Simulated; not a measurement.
The cell is COD entry 1538578, as deposited and not checked against the literature; nothing was relaxed.

An input for LaNi2P2: DFT, PBE, all-electron LAPW, scalar-relativistic.

```yaml
crystal:
  lattice:
    - [-2.0035, 2.0035, 4.816]
    - [2.0035, -2.0035, 4.816]
    - [2.0035, 2.0035, -4.816]
  atoms:
    - { symbol: La, position: [0.0, 0.0, 0.0] }
    - { symbol: Ni, position: [0.75, 0.25, 0.5], spin: 1.5 }
    - { symbol: Ni, position: [0.25, 0.75, 0.5], spin: 1.5 }
    - { symbol: P, position: [0.376, 0.376, 0.0] }
    - { symbol: P, position: [0.624, 0.624, 0.0] }
magnetization:
  spin_polarized: true
kpoints:
  mp_grid: { grid: [8, 8, 10] }
  band_path:
    path:
      - [0.0, 0.0, 0.0]
      - [0.0, 0.0, 0.5]
      - [0.25, 0.25, 0.25]
      - [0.0, 0.5, 0.0]
      - [0.0, 0.0, 0.0]
      - [0.5, 0.5, -0.5]
      - [0.2932659004, 0.7067340996, -0.2932659004]
      - [-0.2932659004, 0.2932659004, 0.2932659004]
      - [0.0, 0.0, 0.0]
    npoints: 8
scf:
  occupations: { method: fermi_dirac, width: 0.05 }
hamiltonian:
  xc: pbe
  pseudopotentials: { kind: all_electron, lapw: { basis_error: 0.001 } }
output:
  forces: true
  stress: true
  eigenvalues: true
  fatbands: true
  populations: true
  dos: { projected: true, de: 0.2, e_range: [-14, 8] }
```

Set-up and iterations as logged by the program (the results part is left out, to be predicted):

```
Warning: crystal.symmetry: narrowed to the stabiliser of the k-point mesh — unitary ops 16 → 4; excluded 12 operations that carry a point of the 8×8×10 mesh (shift [0, 0, 0]) off the mesh (the run samples exactly the mesh kpoints.mp_grid names, as under crystal.symmetry.detect: false, and its converged state has the mesh's symmetry, not the crystal's; ε∞, the Born charges and the force constants of a linear response (`dielectric:` by the response, `phonons.method: dfpt`) are averaged over those of the crystal's operations that the state keeps within a tolerance, where `mesh_tensors`, `unaveraged_element` or `gamma_mean_max_change_ev_ang2` stands beside them; a row that `dielectric.field_direction` solves alone is averaged likewise, with nothing beside; a Γ-centred mesh of equal divisions is mapped onto itself by every operation and keeps the whole group, as does a half-shifted one under kpoints.further_shifts: images)
La: projections on atomic orbitals take those of the free atom 1s2 2s2 2p6 3s2 3p6 3d10 4s2 4p6 4d10 4f0 5s2 5p6 5d1 6s2, of charge +0.00 (hamiltonian.pseudopotentials.projection_atoms)
Ni: projections on atomic orbitals take those of the free atom 1s2 2s2 2p6 3s2 3p6 3d8 4s2, of charge +0.00 (hamiltonian.pseudopotentials.projection_atoms)
P: projections on atomic orbitals take those of the free atom 1s2 2s2 2p6 3s2 3p3, of charge +0.00 (hamiltonian.pseudopotentials.projection_atoms)
LAPW: plane waves up to 8.644 Å⁻¹, error target 1.0e-3 eV per atom; small_component_spin mean_spin; P in spheres of 1.052 Å, 13 of its electrons in bands, Dirac shells []; Ni in spheres of 1.291 Å, 18 of its electrons in bands, Dirac shells []; La in spheres of 1.291 Å, 29 of its electrons in bands, Dirac shells []
Engine: dft
Pseudopotentials: kind: all_electron
Pseudopotential: La, LAPW, valence charge 29, Koelling and Harmon's equation, gaussian nucleus
Pseudopotential: Ni, LAPW, valence charge 18, Koelling and Harmon's equation, gaussian nucleus
Pseudopotential: P, LAPW, valence charge 13, Koelling and Harmon's equation, gaussian nucleus
Functional definition: PBE
  parameter kappa = 0.804
  parameter beta = 0.06672455060314922
  exchange = pbe_x(kappa = kappa, mu = beta*pi^2/3)
  correlation = pbe_c(beta = beta)
Crystal: 5 atoms, lattice volume = 77.326 Å³
Basis set: ecut = 284.665296401123 eV, 849 PW (Γ), FFT grids on a1+a3, a2+a3, a3, exchange–correlation at level 2
Bands: 57, of which v1, the nominal top of the filled ones, is band 46 counted from 1 (45 counted from 0)
Symmetry: 4 space group operations
k-points: 186 of 640
Non-local potential: La, projectors of the file, none
Non-local potential: Ni, projectors of the file, none
Non-local potential: P, projectors of the file, none
Initial density: superposition of atomic densities (chi_scale 0.1, normalization cell, long waves kept (reshape's long-wave potential 0.00 eV rms))
Starting moments: Σ|m| = 3 μB on 2 of 5 sites
Initial wavefunctions: plane waves of lowest kinetic energy (no species holds an atomic orbital)
Functional: x = pbe(κ = 0.804, μ = 0.2195149727645171), c = pbe(β = 0.06672455060314922)
iter 1 solved again at ethr=1.44e-3 eV; its pass at ethr=1.00e-1 eV (dr2=1.31e0 eV) is discarded
SCF iter   1: F=—  HF=-332496.981342 eV  |F-HF|=—  |Δ(HF+E_count)|=         —  Δρ=4.36e-2 (↑2.59e-2 ↓4.36e-2)  dr2=1.31e0  dr2_m=7.66e-1  β_m=0.30  ethr=1.44e-3  ⟨swp⟩=2.0  Hψ=139143  notcnv=0
Mixer restart at iter 1: flushing history
SCF iter   2: F=—  HF=-332497.178592 eV  |F-HF|=—  |Δ(HF+E_count)|=   1.97e-1  Δρ=2.74e-2 (↑2.23e-2 ↓2.74e-2)  dr2=2.82e-1  dr2_m=3.99e-1  β_m=0.56  ethr=1.44e-3  ⟨swp⟩=2.1  Hψ=63741  notcnv=0  defer=1
SCF iter   3: F=—  HF=-332498.787916 eV  |F-HF|=—  |Δ(HF+E_count)|=    1.61e0  Δρ=2.82e-2 (↑1.40e-2 ↓2.82e-2)  dr2=3.17e0  dr2_m=4.68e-2  β_m=0.33  ethr=3.10e-4  ⟨swp⟩=3.0  Hψ=69891  notcnv=0  recentre
SCF iter   4: F=—  HF=-332496.888523 eV  |F-HF|=—  |Δ(HF+E_count)|=    1.90e0  Δρ=7.25e-3 (↑5.06e-3 ↓7.25e-3)  dr2=6.95e-2  dr2_m=2.08e-2  β_m=0.60  ethr=3.10e-4  ⟨swp⟩=3.0  Hψ=70596  notcnv=0
SCF iter   5: F=—  HF=-332496.862914 eV  |F-HF|=—  |Δ(HF+E_count)|=         —  Δρ=1.42e-3 (↑1.42e-3 ↓1.05e-3)  dr2=9.32e-3  dr2_m=3.36e-4  β_m=0.80  ethr=7.64e-5  ⟨swp⟩=2.0  Hψ=60458  notcnv=0
the basis was enlarged: its passes take 1.1 MiB over the memory plan, 2 of 2 planned eigensolver slots
SCF iter   6: F=—  HF=-332496.864088 eV  |F-HF|=—  |Δ(HF+E_count)|=   1.17e-3  Δρ=6.01e-4 (↑6.01e-4 ↓5.69e-4)  dr2=3.44e-3  dr2_m=2.76e-6  β_m=0.82  ethr=1.02e-5  ⟨swp⟩=2.0  Hψ=59849  notcnv=0
iter 7 solved again at ethr=2.32e-7 eV; its pass at ethr=3.78e-6 eV (dr2=2.12e-4 eV) is discarded
SCF iter   7: F=—  HF=-332496.863555 eV  |F-HF|=—  |Δ(HF+E_count)|=   5.33e-4  Δρ=1.71e-4 (↑1.71e-4 ↓1.39e-4)  dr2=2.11e-4  dr2_m=1.15e-6  β_m=0.81  ethr=2.32e-7  ⟨swp⟩=2.0  Hψ=102576  notcnv=0
SCF iter   8: F=—  HF=-332496.863518 eV  |F-HF|=—  |Δ(HF+E_count)|=   3.66e-5  Δρ=4.67e-5 (↑3.85e-5 ↓4.67e-5)  dr2=1.11e-5  dr2_m=2.07e-7  β_m=0.83  ethr=2.32e-7  ⟨swp⟩=2.0  Hψ=59842  notcnv=0
SCF iter   9: F=—  HF=-332496.863516 eV  |F-HF|=—  |Δ(HF+E_count)|=   2.26e-6  Δρ=1.68e-5 (↑1.36e-5 ↓1.68e-5)  dr2=1.50e-6  dr2_m=2.33e-8  β_m=0.76  ethr=1.22e-8  ⟨swp⟩=2.5  Hψ=60158  notcnv=0
SCF iter  10: F=—  HF=-332496.863515 eV  |F-HF|=—  |Δ(HF+E_count)|=   8.21e-7  Δρ=9.54e-6 (↑7.83e-6 ↓9.54e-6)  dr2=5.24e-7  dr2_m=7.86e-9  β_m=0.88  ethr=1.65e-9  ⟨swp⟩=2.1  Hψ=59879  notcnv=0
SCF iter  11: F=—  HF=-332496.863515 eV  |F-HF|=—  |Δ(HF+E_count)|=   5.97e-8  Δρ=4.66e-6 (↑4.66e-6 ↓4.36e-6)  dr2=9.32e-8  dr2_m=1.34e-9  β_m=0.94  ethr=5.76e-10  ⟨swp⟩=2.0  Hψ=59859  notcnv=0
SCF iter  12: F=—  HF=-332496.863515 eV  |F-HF|=—  |Δ(HF+E_count)|=   1.44e-8  Δρ=1.22e-6 (↑1.22e-6 ↓1.12e-6)  dr2=6.75e-9  dr2_m=1.13e-11  β_m=0.94  ethr=1.02e-10  ⟨swp⟩=2.4  Hψ=60024  notcnv=0
SCF iter  13: F=-332496.863515 eV  HF=-332496.863515 eV  |F-HF|=1.22e-8  |Δ(HF+E_count)|=  3.49e-10  Δρ=4.88e-7 (↑4.88e-7 ↓4.82e-7)  dr2=2.12e-9  dr2_m=1.06e-11  ethr=8.70e-12 (applied; sched 7.42e-12)  ⟨swp⟩=2.0  Hψ=59848  notcnv=0
```

Problem. What pressure will this run report?

Solution. -0.54 GPa (positive in compression).

Problem. What moment will the cell end with?

Solution. 0.00 μB.

Problem. How large will the largest force be?

Solution. 0.676 eV/Å.

Problem. Is there a band gap?

Solution. none: bands cross the Fermi level, a metal.

The run behind this (5 atoms in its input) took 6.5 min on 2 threads (processor not recorded). The program was a development build.
